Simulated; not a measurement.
**Electric field gradients in NaLuS2**

```
Na Lu S
1.0
     1.93773    1.11875    6.59711
    -1.93773    1.11875    6.59711
     0.00000   -2.23750    6.59711
Na Lu S
1 1 2
Direct
  0.00000 0.00000 0.00000
  0.50000 0.50000 0.50000
  0.75872 0.75872 0.75872
  0.24128 0.24128 0.24128
```

Atoms are numbered in the order listed.

The cell is the one relaxed in the Materials Project (mp-9035), not relaxed further here; entries there can be hypothetical.

Methods: DFT, r2SCAN, all-electron PAW with datasets made for the crystal, scalar-relativistic; DFT, r2SCAN, PAW with the program's default frozen-core files, scalar-relativistic.

For the crystal-made all-electron datasets (AE datasets): a Γ-centred 8×8×8 k mesh, Fermi–Dirac smearing of 0.02 eV, cutoff 340 eV (chosen by the program for this cell), no spin polarisation. PAW takes a cutoff of 500 eV at this cell (files made with PBE, cores remade for this functional). The runs share mesh, smearing and spin set-up.

Spin–orbit coupling is left out, which moves gradients at and beside heavy atoms by some per cent and at worst by a factor of two.

Vzz is the principal value of largest size of the traceless field-gradient tensor, in 10²¹ V/m², and η = (Vxx − Vyy)/Vzz with |Vzz| ≥ |Vyy| ≥ |Vxx|.

Task: Give the field gradient at each independent site.

Result: 
| site | site symmetry | Vzz (η), AE datasets | Vzz (η), PAW |
| --- | --- | --- | --- |
| Na1 | -3m | -0.22 (η = 0.00) | -0.21 (η = 0.00) |
| Lu2 | -3m | 2.78 (η = 0.00) | 2.60 (η = 0.00) |
| S3 | 3m | -0.08 (η = 0.00) | -0.09 (η = 0.00) |

Cost: of two timed runs behind this (inputs of 4 atoms), the shorter took 73 s of wall time and the longer 1.7 min, on one thread (processor not recorded). Launch command: `dft run input.yaml --threads 1 --pin off --max-ram 4096MiB --backend cpu --events-out ev --progress --plain --runs-dir out`. The program was a development build.
